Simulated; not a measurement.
# Pressure coefficients of GdZn

Space group Pm-3m (No. 221). a = 3.584 Å, b = 3.584 Å, c = 3.584 Å, α = 90.00°, β = 90.00°, γ = 90.00°
| atom | site | symmetry | x | y | z |
| --- | --- | --- | --- | --- | --- |
| Gd | 1a | m-3m | 0.0000 | 0.0000 | 0.0000 |
| Zn | 1b | m-3m | 0.5000 | 0.5000 | 0.5000 |

The runs use the primitive cell with vectors (3.584, 0.000, 0.000), (0.000, 3.584, 0.000), (0.000, 0.000, 3.584) Å, to which the k mesh refers.

Structure from Materials Project entry mp-2497 (possibly hypothetical), not relaxed further.

Semilocal functionals without a Hubbard term describe localised f shells poorly; where the shell is localised, the real material differs.

The magnetic state is the one reached from the start moments; no search over orders was made, so it needn't be the ground state.

Spin–orbit coupling is left out, though it moves levels of the heavy atoms by tenths of an eV or more.

These are results of an electronic-structure code, DFT, r2SCAN, all-electron LAPW, scalar-relativistic, not measurements.

Numerical set-up: a Γ-centred 11×11×11 k mesh, Fermi–Dirac smearing of 0.03 eV, basis error target 1 meV/atom, spin-polarised from start moments Gd1 7 μB.

The cell is scaled evenly with fractional coordinates held.

```tsv
V/V(cell)	P (GPa)	cell moment (μB)
0.9405	4.16	7.687
0.9800	1.26	7.708
1.0000	0.00	7.726
1.0200	-1.14	7.741
```

Task: From the rows at 0.9800 and 1.0200, what is the bulk modulus at the cell's volume?

Result: B = −ΔP/Δln V = −[(-1.14) − (1.26)]/0.04001 = 60.0 GPa.

In a magnetic metal the moment, and with it the modulus, depend on the k mesh by some per cent, and the slopes vary along the table.

Task: How does the moment scale with volume?

Result: dln M/dln V = ln(7.741/7.708)/0.04001 = 0.11: expansion raises it.

Task: Predict the row at V/V(cell) = 1.0600. How far is a linear estimate of P off?

Result: P = -3.14 GPa, moment 7.756 μB. The linear estimate P(cell) − B ln(V/V(cell)) = -3.50 GPa misses by 0.36 GPa, since the modulus falls on expansion.

Timing: 5 timed runs behind this (inputs of 2 atoms) took 76 to 90 s of wall time each (median 83 s), on one thread (processor not recorded). The program was a development build.
